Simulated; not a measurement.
NiI2:

```
I Ni
1.0
     1.94600    1.12352    6.54467
    -1.94600    1.12352    6.54467
     0.00000   -2.24705    6.54467
I Ni
2 1
Direct
  0.75000 0.75000 0.75000
  0.25000 0.25000 0.25000
  0.00000 0.00000 0.00000
```

Base run:

```yaml
Program: an electronic-structure code
Functional: PBEsol
Potentials_or_basis: all-electron LAPW, scalar-relativistic
Cutoff: 224 eV (chosen from the basis error)
Basis_error_allowed: 0.002 eV/atom
k_mesh: 8 × 8 × 8
Occupations: fermi-dirac, width 0.05 eV
Spin: collinear spin, ferromagnetic start
Starting_moments: "[0.0, 0.0, 1.0] μB"
Hubbard_terms: Ni d U = 8 eV
```

Its results: band gap on the k mesh 1.35 eV, indirect (least direct gap 1.69 eV); pressure -0.3 GPa; net moment 2.00 μB per cell; site moments I +0.14; Ni +1.62 μB; largest force 0.550 eV/Å.

The run is repeated on the same cell with these changes: hubbard terms from Ni d U = 8 eV to none. What comes out?

Band gap on the k mesh none (metal or under the smearing width); pressure -3.4 GPa; net moment 1.92 μB per cell; site moments I +0.26; Ni +1.24 μB; largest force 1.023 eV/Å.

The U term pushes filled and empty states of the shell apart.

Caveats: the magnetic state may not be the lowest (some runs); U is the effective U less J, on atomic orbitals that reach past the spheres (some runs); spin-orbit coupling is left out, which moves the levels of the heavy elements (some runs); semilocal functionals often make such compounds metallic where correlation or magnetic order opens a gap, which also shifts bond lengths (some runs); forces of over 1 eV/Å show positions far from the minimum, so gaps and moduli don't describe the material at rest (some runs).

A k mesh can miss the band edges.

Time and hardware: of two timed runs behind this (inputs of 3 atoms), the shorter took 34 s of wall time and the longer 1.7 min, on 4 threads of Arm Neoverse V1. Launch command: `dft run input.yaml --threads 4 --pin off --max-ram 12288MiB --backend cpu --events-out ev --progress --plain --runs-dir out`. The hosts were shared with other jobs. The program was a development build.
